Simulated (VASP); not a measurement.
# BaO2 (I4/mmm) in VASP: further runs

One crystal, BaO2, is run at these levels: PBEsol; tasks: relaxation of cell and atoms, single point.

Everything below comes from runs of VASP 6.6.1. Logs are shortened: lines on timing, memory, paths and dates and some standing lists are left out, and cuts for length are marked.

## (1) The crystal as given

It takes space group I4/mmm (No. 139, tetragonal). The conventional cell has a = 3.774 Å, b = 3.774 Å, c = 6.754 Å, α = 90.00°, β = 90.00°, γ = 90.00°. Around Ba (site symmetry 4/mmm) lie 10 O at 2.64 to 2.77 Å. Around O (site symmetry 4mm) lie 1 O at 1.47 Å.

## (2) Relaxation of cell and atoms, PBEsol (cell and atoms relaxed tightly for response)

INCAR

```
PREC = Accurate
ENCUT = 600
EDIFF = 1E-7
ISMEAR = 0
SIGMA = 0.01
LREAL = F
LASPH = T
NELM = 100
ALGO = Normal
ISIF = 3
LWAVE = F
LCHARG = F
GGA = PS
IBRION = 2
NSW = 80
EDIFFG = -0.001
```

KPOINTS

```
Automatic mesh
0
Gamma
  10 10 10
```

POSCAR

```
BaO2
1.0
   -1.8867686595      1.8867686595      3.3771475499
    1.8867686595     -1.8867686595      3.3771475499
    1.8867686595      1.8867686595     -3.3771475499
Ba O
1 2
Direct
    0.0000000000      0.0000000000      0.0000000000
    0.3912390599      0.3912390599      0.0000000000
    0.6087609401      0.6087609401      0.0000000000
```

Potentials or basis: VASP PAW PBE potentials, release 64 (Ba_sv, O).

Command:

```
cat potpaw_PBE.64/Ba_sv/POTCAR potpaw_PBE.64/O/POTCAR > POTCAR
mpirun -np 1 vasp_std > vasp.out
```

OUTCAR:

```text
PREC = Accurate
   ENCUT = 600
   EDIFF = 1E-7
   ISMEAR = 0
   LREAL = F
   LASPH = T
   NELM = 100
   ISIF = 3
   GGA = PS
   IBRION = 2
   NSW = 80
   EDIFFG = -0.001

 ion  position               nearest neighbor table
   1  0.000  0.000  0.000-   2 2.64   3 2.64   3 2.77   2 2.77   3 2.77   3 2.77   3 2.77   2 2.77
                             2 2.77   2 2.77
   2  0.391  0.391  0.000-   3 1.47   1 2.64   1 2.77   1 2.77   1 2.77   1 2.77
   3  0.609  0.609  0.000-   2 1.47   1 2.64   1 2.77   1 2.77   1 2.77   1 2.77

  LATTYP: Found a body centered tetragonal cell.
 ALAT       =     3.7735373190
 C/A-ratio  =     1.7899107731

  Lattice vectors:

 A1 = (  -1.8867686595,   1.8867686595,   3.3771475499)
 A2 = (   1.8867686595,  -1.8867686595,   3.3771475499)
 A3 = (   1.8867686595,   1.8867686595,  -3.3771475499)

Analysis of symmetry for initial positions (statically):
=====================================================================
 Subroutine PRICEL returns:
 Original cell was already a primitive cell.

 Routine SETGRP: Setting up the symmetry group for a
 body centered tetragonal supercell.

 Subroutine GETGRP returns: Found 16 space group operations
 (whereof 16 operations were pure point group operations)
 out of a pool of 16 trial point group operations.

The static configuration has the point symmetry D_4h.

Analysis of symmetry for dynamics (positions and initial velocities):
=====================================================================
 Subroutine PRICEL returns:
 Original cell was already a primitive cell.

 Routine SETGRP: Setting up the symmetry group for a
 body centered tetragonal supercell.

 Subroutine GETGRP returns: Found 16 space group operations
 (whereof 16 operations were pure point group operations)
 out of a pool of 16 trial point group operations.

The dynamic configuration has the point symmetry D_4h.

 Subroutine INISYM returns: Found 16 space group operations
 (whereof 16 operations are pure point group operations),
 and found     1 'primitive' translations

----------------------------------------------------------------------------------------

                                     Primitive cell

  volume of cell :      48.0892

  direct lattice vectors                    reciprocal lattice vectors
    -1.886768659  1.886768659  3.377147550     0.000000000  0.265003342  0.148053940
     1.886768659 -1.886768659  3.377147550     0.265003342  0.000000000  0.148053940
     1.886768659  1.886768659 -3.377147550     0.265003342  0.265003342  0.000000000

  length of vectors
     4.304058262  4.304058262  4.304058262     0.303556816  0.303556816  0.374771320

  position of ions in fractional coordinates (direct lattice)
     0.000000000  0.000000000  0.000000000
     0.391239060  0.391239060  0.000000000
     0.608760940  0.608760940  0.000000000

  ion indices of the primitive-cell ions
   primitive index   ion index
                 1           1
                 2           2
                 3           3

----------------------------------------------------------------------------------------

 KPOINTS: Automatic mesh

Automatic generation of k-mesh.
 Grid dimensions read from file:
 generate k-points for:   10   10   10

 Generating k-lattice:

  Cartesian coordinates                     Fractional coordinates (reciprocal lattice)
     0.000000000  0.026500334  0.014805394     0.100000000  0.000000000  0.000000000
     0.026500334  0.000000000  0.014805394     0.000000000  0.100000000  0.000000000
     0.026500334  0.026500334  0.000000000     0.000000000  0.000000000  0.100000000

  Length of vectors
     0.030355682  0.030355682  0.037477132

  Shift w.r.t. Gamma in fractional coordinates (k-lattice)
     0.000000000  0.000000000  0.000000000

 Subroutine IBZKPT returns following result:
 ===========================================

 Found    102 irreducible k-points:

 Following reciprocal coordinates:
            Coordinates               Weight
  0.000000  0.000000  0.000000      1.000000
  0.100000 -0.000000  0.000000      8.000000
  0.200000 -0.000000  0.000000      8.000000
  0.300000  0.000000  0.000000      8.000000
  0.400000 -0.000000  0.000000      8.000000
  0.500000  0.000000  0.000000      4.000000
[... 16 lines left out ...]
  0.300000  0.300000  0.000000      8.000000
  0.400000  0.300000  0.000000     16.000000
 [... further k-points ...]
   k-points           NKPTS =    102   k-points in BZ     NKDIM =    102   number of bands    NBANDS=     15
   number of dos      NEDOS =    301   number of ions     NIONS =      3
   total plane-waves  NPLWV =  46656
   dimension x,y,z NGX =    36 NGY =   36 NGZ =   36
   dimension x,y,z NGXF=    72 NGYF=   72 NGZF=   72
   ions per type =               1   2
   NGX,Y,Z   is equivalent  to a cutoff of  13.91, 13.91, 13.91 a.u.
   NGXF,Y,Z  is equivalent  to a cutoff of  27.81, 27.81, 27.81 a.u.
 SYSTEM =  unknown system
   PREC   = accura    normal or accurate (medium, high low for compatibility)
   ISTART =      0    job   : 0-new  1-cont  2-samecut
   ICHARG =      2    charge: 1-file 2-atom 10-const
   ISPIN  =      1    spin polarized calculation?
   LNONCOLLINEAR =      F non collinear calculations
   LSORBIT =      F    spin-orbit coupling
   LASPH  =      T    aspherical Exc in radial PAW
   ENCUT  =  600.0 eV  44.10 Ry    6.64 a.u.   8.60  8.60  8.60*2*pi/ulx,y,z
   NELM   =    100;   NELMIN=  2; NELMDL= -5     # of ELM steps
   EDIFF  = 0.1E-06   stopping-criterion for ELM
   LREAL  =      F    real-space projection
   EDIFFG = -.1E-02   stopping-criterion for IOM
   NSW    =     80    number of steps for IOM
   IBRION =      2    ionic relax: 0-MD 1-quasi-New 2-CG
   NFREE  =      1    steps in history (QN), initial steepest desc. (CG)
   ISIF   =      3    stress and relaxation
   ISYM   =      2    0-nonsym 1-usesym 2-fastsym
   POTIM  = 0.5000    time-step for ionic-motion
   TEBEG  =    0.0;   TEEND  =   0.0 temperature during run
   PSTRESS=    0.0 pullay stress
   NELECT =      22.0000    total number of electrons
   NUPDOWN=      -1.0000    fix difference up-down
   EMIN   =  10.00;   EMAX   =-10.00  energy-range for DOS
   EFERMI =   0.00;   METHOD = LEGACY
   ISMEAR =     0;   SIGMA  =   0.01  broadening in eV -4-tet -1-fermi 0-gaus
   EFERMI_NEDOS =   21; number of points for ismear=-14 and -15
   IALGO  =     38    algorithm
   IMIX   =      4    mixing-type and parameters
     AMIX     =   0.40;   BMIX     =  1.00
     AMIX_MAG =   1.60;   BMIX_MAG =  1.00
  volume/ion in A,a.u.               =      16.03       108.17
  Fermi-wavevector in a.u.,A,eV,Ry     =   1.261440  2.383776 21.650012  1.591231
  Thomas-Fermi vector in A             =   2.394899
   LORBIT       =      0    0 simple, 1 ext, 2 COOP (PROOUT), +10 PAW based schemes
   GGA     = PS    functional components
   LHFCALC =     F    Hartree Fock is set to
   AEXX    =    0.0000 exact exchange contribution
   IVDW    =     0    specifies the selected vdW correction
   LEPSILON=     F    determine dielectric tensor
   LRPA    =     F    only Hartree local field effects (RPA)
 conjugate gradient relaxation of ions
 non-spin polarized calculation
 Gauss-broadening in eV      SIGMA  =   0.01
  energy-cutoff  :      600.00
  volume of cell :       48.09
 maximum number of plane-waves:      1637
 NGX is ok and might be reduce to    36
   NGX = 17   NGY = 17   NGZ = 17

--------------------------------------- Ionic step        1  -------------------------------------------

 number of electron      21.9999998 magnetization

 Free energy of the ion-electron system (eV)
  ---------------------------------------------------
  ext. energy  EPLUGINS =         0.00000000
  ---------------------------------------------------
  free energy    TOTEN  =       -18.30042716 eV

  energy without entropy =      -18.30042716  energy(sigma->0) =      -18.30042716

------------------------ aborting loop because EDIFF is reached ----------------------------------------

  FORCE on cell =-STRESS in cart. coord.  units (eV):
  Direction    XX          YY          ZZ          XY          YZ          ZX
  --------------------------------------------------------------------------------------
  -------------------------------------------------------------------------------------
  Total        0.6255081      0.6255081      0.8957288      0.0000000      0.0000000      0.0000000
  in kB       20.8399273     20.8399273     29.8428152      0.0000000      0.0000000      0.0000000
  external PRESSURE =      23.8408899 kB  Pullay stress =       0.0000000 kB
[... 92 lines left out ...]
  FREE ENERGIE OF THE ION-ELECTRON SYSTEM (eV)
  ---------------------------------------------------
  free  energy   TOTEN  =       -18.3072611630 eV

  energy  without entropy=      -18.3072611630  energy(sigma->0) =      -18.30726116

[... ionic steps 4 to 11 ...]

--------------------------------------- Ionic step       12  -------------------------------------------

 number of electron      21.9999999 magnetization

------------------------ aborting loop because EDIFF is reached ----------------------------------------
[... 69 lines left out ...]
--------------------------------------- Ionic step       14  -------------------------------------------

 number of electron      21.9999999 magnetization

 Free energy of the ion-electron system (eV)
  ---------------------------------------------------
  ext. energy  EPLUGINS =         0.00000000
  ---------------------------------------------------
  free energy    TOTEN  =       -18.30935429 eV

  energy without entropy =      -18.30935429  energy(sigma->0) =      -18.30935429

 E-fermi :   2.4757     XC(G=0): -10.2132

 val. band max:        2.3669776488   @ k =   0.5000   0.5000   0.5000
 cond. band min:       4.3710680191   @ k =   0.5000   0.5000   0.5000
 fundamental gap:      2.0040903703
 Fermi energy:         2.4756613737

 k-point     1 :       0.0000    0.0000    0.0000
  band No.  band energies     occupation
      1     -23.9505      2.00000
      2     -18.3088      2.00000
      3     -11.8823      2.00000
      4      -8.6507      2.00000
      5      -8.6372      2.00000
      6      -8.6372      2.00000
      7      -3.9988      2.00000
      8      -1.1418      2.00000
      9      -1.1418      2.00000
     10       1.1888      2.00000
     11       1.1888      2.00000
     12       5.5267      0.00000
     13       6.8352      0.00000
     14       7.4616      0.00000
[... 401 lines left out ...]
      2     -18.6263      2.00000
      3     -12.2333      2.00000
      4      -9.6313      2.00000
      5      -9.1297      2.00000
      6      -8.7419      2.00000
      7      -2.8250      2.00000
      8      -1.6886      2.00000
      9      -1.0891      2.00000
     10       1.1034      2.00000
     11       1.8391      2.00000
     12       6.0829      0.00000
     13       8.1982      0.00000
     14       8.9675      0.00000
     15       9.6896      0.00000

 [... further k-points ...]

------------------------ aborting loop because EDIFF is reached ----------------------------------------

  FORCE on cell =-STRESS in cart. coord.  units (eV):
  Direction    XX          YY          ZZ          XY          YZ          ZX
  --------------------------------------------------------------------------------------
  -------------------------------------------------------------------------------------
  Total        0.0001608      0.0001608      0.0009366      0.0000000     -0.0000000      0.0000000
  in kB        0.0052246      0.0052246      0.0304255      0.0000000     -0.0000000      0.0000000
  external PRESSURE =       0.0136249 kB  Pullay stress =       0.0000000 kB
[... 18 lines left out ...]
  FREE ENERGIE OF THE ION-ELECTRON SYSTEM (eV)
  ---------------------------------------------------
  free  energy   TOTEN  =       -18.3093542852 eV

  energy  without entropy=      -18.3093542852  energy(sigma->0) =      -18.30935429

 reached required accuracy - stopping structural energy minimisation
```

Run time: 10 min. Hardware: 1 thread of Intel Xeon Platinum 8488C (Sapphire Rapids), shared host; peak memory 0.27 GiB.

What came out:

| Item | Value |
| --- | --- |
| Free energy | -18.3094 eV |
| Relaxed volume | 16.44 Å³/atom |
| Relaxed cell | a = 4.342 Å, b = 4.342 Å, c = 4.342 Å, α = 128.04°, β = 128.04°, γ = 76.57° |
| Space group after relaxing (to 0.05 Å) | I4/mmm (No. 139) |
| Energy gained by relaxing | 3.0 meV/atom |
| Ionic steps | 14 |
| Pressure after relaxing | 0.0 GPa |
| Band gap on the k mesh | 2.00 eV, direct |

Step by step:
| step | energy change (eV) | largest force (eV/Å) | pressure (GPa) | volume (Å³) |
| --- | --- | --- | --- | --- |
| 1 | 0.0000 | 0.2415 | 2.38 | 48.09 |
| 2 | 0.0030 | 0.6948 | -1.53 | 49.77 |
| 3 | -0.0068 | 0.2080 | 0.53 | 48.84 |
| 4 | -0.0086 | 0.0658 | -0.21 | 49.49 |
| 5 | -0.0089 | 0.0111 | -0.01 | 49.31 |
| 6 | -0.0089 | 0.0007 | 0.02 | 49.31 |
| 7 | -0.0089 | 0.0094 | 0.04 | 49.30 |
| 8 | -0.0089 | 0.0190 | -0.03 | 49.33 |
| 9 | -0.0089 | 0.0024 | 0.01 | 49.31 |
| 10 | -0.0089 | 0.0021 | 0.01 | 49.31 |
| 11 | -0.0089 | 0.0037 | 0.03 | 49.31 |
| 12 | -0.0089 | 0.0017 | 0.01 | 49.31 |
| 13 | -0.0089 | 0.0019 | 0.01 | 49.31 |
| 14 | -0.0089 | 0.0001 | 0.00 | 49.32 |

Final structure:
```
Ba O
1.0
    -1.90208    1.90208    3.40800
     1.90208   -1.90208    3.40800
     1.90208    1.90208   -3.40800
Ba O
1 2
Direct
  0.00000 0.00000 0.00000
  0.39130 0.39130 0.00000
  0.60870 0.60870 0.00000
```

Levels at points of the mesh, in eV from the valence-band top:
| k point | band 8 | band 9 | band 10 | band 11 | band 12 | band 13 | band 14 | band 15 |
| --- | --- | --- | --- | --- | --- | --- | --- | --- |
| (0.00, 0.00, 0.00) | -3.51 | -3.51 | -1.18 | -1.18 | 3.16 | 4.47 | 5.09 | 7.06 |
| (0.50, 0.00, 0.00) | -4.80 | -4.65 | -0.45 | -0.32 | 3.01 | 4.88 | 5.90 | 7.11 |
| (0.50, 0.50, 0.00) | -3.23 | -3.15 | -2.33 | -0.26 | 4.81 | 6.26 | 6.47 | 7.88 |
| (0.50, 0.50, 0.50) | -3.50 | -3.50 | 0.00 | 0.00 | 2.00 | 4.28 | 5.76 | 7.90 |

Caveat: the PAW data sets were made with another functional, which shifts forces and pressure a little; spin-orbit coupling is left out, which moves the levels of the heavy elements. A k mesh can miss the band edges.

## (3) Single point, PBEsol

INCAR

```
SYSTEM = BaO2
PREC = Accurate ; ENCUT = 520
EDIFF = 1E-6 ; ISMEAR = 0
SIGMA = 0.02 ; LREAL = .FALSE.
LASPH = .TRUE. ; NELM = 100
ALGO = Fast ; ISIF = 2
LWAVE = .FALSE. ; LCHARG = .FALSE.
GGA = PS ; NBANDS = 18
```

KPOINTS

```
Automatic mesh
0
G
  10 10 10
  0 0 0
```

POSCAR is that of step 2.

Potentials or basis: VASP PAW PBE potentials, release 64 (Ba_sv, O).

Command:

```
cat potpaw_PBE.64/Ba_sv/POTCAR potpaw_PBE.64/O/POTCAR > POTCAR
mpirun -np 1 vasp_std > vasp.out
```

Run time: 56 s. Hardware: 1 thread of AMD EPYC 9R45 (Zen 5), shared host; peak memory 0.21 GiB.

The run converged. Its results:

| Property | Result |
| --- | --- |
| Free energy | -18.2959 eV |
| Pressure | 2.5 GPa |
| Largest force | 0.254 eV/Å |
| Band gap on the k mesh | 1.95 eV, direct |

Forces on the atoms (eV/Å):
```
Ba   0.000  0.000  0.000
O    0.000  0.000 -0.254
O    0.000  0.000  0.254
```

Stress tensor (GPa, compression positive):
```
2.16 0.00 0.00
0.00 2.16 0.00
0.00 0.00 3.15
```

Levels at points of the mesh, in eV from the valence-band top:
| k point | band 7 | band 8 | band 9 | band 10 | band 11 | band 12 | band 13 | band 14 | band 15 | band 16 |
| --- | --- | --- | --- | --- | --- | --- | --- | --- | --- | --- |
| (0.00, 0.00, 0.00) | -6.49 | -3.58 | -3.58 | -1.23 | -1.23 | 3.14 | 4.60 | 5.30 | 7.21 | 7.28 |
| (0.50, 0.00, 0.00) | -5.01 | -4.93 | -4.79 | -0.46 | -0.34 | 3.13 | 4.93 | 5.99 | 7.21 | 9.17 |
| (0.50, 0.50, 0.00) | -5.86 | -3.24 | -3.18 | -2.42 | -0.27 | 5.01 | 6.38 | 6.59 | 8.03 | 9.05 |
| (0.50, 0.50, 0.50) | -5.46 | -3.55 | -3.55 | 0.00 | 0.00 | 1.95 | 4.48 | 5.91 | 8.02 | 8.75 |

Caveat: the PAW data sets were made with another functional, which shifts forces and pressure a little; spin-orbit coupling is left out, which moves the levels of the heavy elements. A k mesh can miss the band edges.

(Continued in part 2 of 2.)
